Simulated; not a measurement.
**TaN: a single-point run**

The task is a single-point run on TaN. The structure is shown as the input types it.

Program: an electronic-structure code. Level of theory: DFT, LDA, PAW with the program's default frozen-core files, scalar-relativistic. These are calculated values, not measurements.

## (1) The system as given

It takes space group P-6m2 (No. 187, hexagonal). Conventional cell: a = 5.629 Å, b = 5.629 Å, c = 5.534 Å, α = 90.00°, β = 90.00°, γ = 120.00°. Around Ta (site symmetry -6m2) lie 6 N at 4.27 Å. N (site symmetry -6m2) has 6 Ta at 4.27 Å as nearest neighbours.

Structure file:

```xyz
2
Lattice="5.6288 0.0000 0.0000 -2.8144 4.8747 0.0000 0.0000 0.0000 5.5335" Properties=species:S:1:pos:R:3 pbc="T T T"
Ta    0.0000    0.0000    2.7668
N     2.8144    1.6249    0.0000
```

## (2) The calculation

Contents of input.yaml:

```yaml
crystal:
  lattice:
    - [5.62879497, 0.0, 0.0]
    - [-2.81439749, 4.87467944, 0.0]
    - [0.0, 0.0, 5.5335112]
  atoms:
    - { symbol: Ta, position: [0.0, 0.0, 0.5] }
    - { symbol: "N", position: [0.6666666667, 0.3333333333, 0.0] }
kpoints:
  mp_grid: { grid: [13, 13, 11] }
scf:
  occupations: { method: fermi_dirac, width: 0.05 }
  max_iter: 75
hamiltonian:
  xc: lda
  pseudopotentials: { kind: paw }
output:
  forces: true
  stress: true
  eigenvalues: true
  efg: { contact_densities: true }
```

Started as:

```bash
dft run input.yaml --threads 1 --pin off --max-ram 2048MiB --backend cpu --events-out ev --progress --plain --runs-dir out
```

What happens when this is run?

The program finished normally, with warnings (gradients without spin orbit). Convergence says nothing about whether the input makes sense.

Lengths in bohr were typed where ångström are read, so every distance is 1.89 times too long and the bonds are broken. The shortest distance in the input is 4.27 Å, between atoms 1 (Ta) and 2 (N).

Remedy: divide the lengths by 1.8897.

Of two timed runs behind this (inputs of 2 atoms), the shorter took 4.8 s of wall time and the longer 36 s, on one thread of Arm Neoverse V1. The hosts were shared, so the times are rough. The program was a development build.
